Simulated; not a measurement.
# Run times of several calculations on Ti5Ge3

Cell: 16 atoms, space group P6_3/mcm, a = 7.537 Å, b = 7.537 Å, c = 5.223 Å, α = 90.00°, β = 90.00°, γ = 120.00°.

All runs are DFT with the program on 1 thread of AMD EPYC 9R45 (Zen 5) (x86_64; 16 cores open to the job, memory cap 3.0 GiB, no GPU), a shared host.

Problem. Rank the runs by wall time, shortest first.
A. relaxation of the ions, PBE, gradients read without the response of the cores, 420 eV, 5×5×7 k-points, smearing 0.05 eV
B. single point at relaxed positions, r2SCAN, gradients read without the response of the cores, 500 eV, 5×5×7 k-points, smearing 0.05 eV
C. single point, PBE, gradients read without the response of the cores, 420 eV, 5×5×6 k-points, smearing 0.05 eV

Solution. C (16 s, 0.89 GiB), B (30 s, 1.5 GiB), A (53 s, 0.95 GiB).
